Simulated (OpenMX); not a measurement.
NbAl3, 4 atoms in the cell. The structure is tetragonal, space group I4/mmm (No. 139). Conventional cell: a = 3.934 Å, b = 3.934 Å, c = 8.808 Å, α = 90.00°, β = 90.00°, γ = 90.00°. Nb (site symmetry 4/mmm) is surrounded by 12 Al at 2.78 to 2.95 Å. Around Al (site symmetry -4m2) lie 8 Al at 2.78 to 2.95 Å and 4 Nb at 2.95 Å. Al (site symmetry 4/mmm) is surrounded by 4 Nb at 2.78 Å and 8 Al at 2.95 Å. The cell comes from a database or a generator and needn't be the stable form of this composition.

```yaml
Program: OpenMX 3.8.5
Task: single point
Functional: PBE
Potentials_or_basis: OpenMX 2013 PBE set, Nb7.0-s3p2d2, Al7.0-s2p2d1, grid cutoff 400 Ry
k_mesh: 7 × 7 × 7
Occupations: fermi-dirac, width 0.05 eV
Spin: no spin polarisation
Mixing_scheme: rmm-diisk
SCF_threshold: 1e-08 Ha
Solver: band
Max_SCF_cycles: 100
```

Potentials or basis: OpenMX 2013 PBE set, Nb7.0-s3p2d2, Al7.0-s2p2d1, grid cutoff 400 Ry.

The run is started by

```console
$ openmx NbAl3.dat -nt 1 > NbAl3.std
```

Hardware: 1 thread of AMD EPYC 7R43 64-Core Processor (Zen 3) (shared host).

How long does it take, and how much memory?

Wall time 100 s on 1 thread of AMD EPYC 7R43 64-Core Processor (Zen 3), with other jobs on the host, peak memory 0.6 GiB. Counts: k points 172, basis 58, scf iterations 16.
